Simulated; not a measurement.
Hf3Ge, 4 atoms in the cell. It takes space group I4/mmm (No. 139, tetragonal). Conventional cell: a = 4.188 Å, b = 4.188 Å, c = 9.276 Å, α = 90.00°, β = 90.00°, γ = 90.00°. Hf (site symmetry 4/mmm) is surrounded by 4 Ge at 2.96 Å and 8 Hf at 3.12 Å. Hf (site symmetry -4m2) has 8 Hf at 2.96 to 3.12 Å and 4 Ge at 3.12 Å as nearest neighbours. Around Ge (site symmetry 4/mmm) lie 12 Hf at 2.96 to 3.12 Å. The cell comes from a database or a generator and needn't be the stable form of this composition.

* Program: an electronic-structure code
* Task: elastic constants
* Functional: PBEsol
* Potentials or basis: built-in PAW
* Cutoff: 420 eV (not typed: the program's choice for these potentials)
* k mesh: 8 × 8 × 8
* Occupations: fermi-dirac, width 0.05 eV
* Spin: no spin polarisation
* Atoms under strain: clamped

Potentials or basis: built-in PAW.

Launch:

```sh
$ dft run input.yaml --threads 2 --pin off --max-ram 5632MiB --backend cpu --events-out ev --progress --plain --runs-dir out
```

Hardware: 2 threads of Arm Neoverse N1 (shared host).

Question: How long does it take, and how much memory?

Answer: It took 4.1 min on 2 threads of Arm Neoverse N1, with other jobs on the host, peak memory 0.83 GiB. Counts: scf iterations 91, plane waves 1555, k points 59, bands 56.
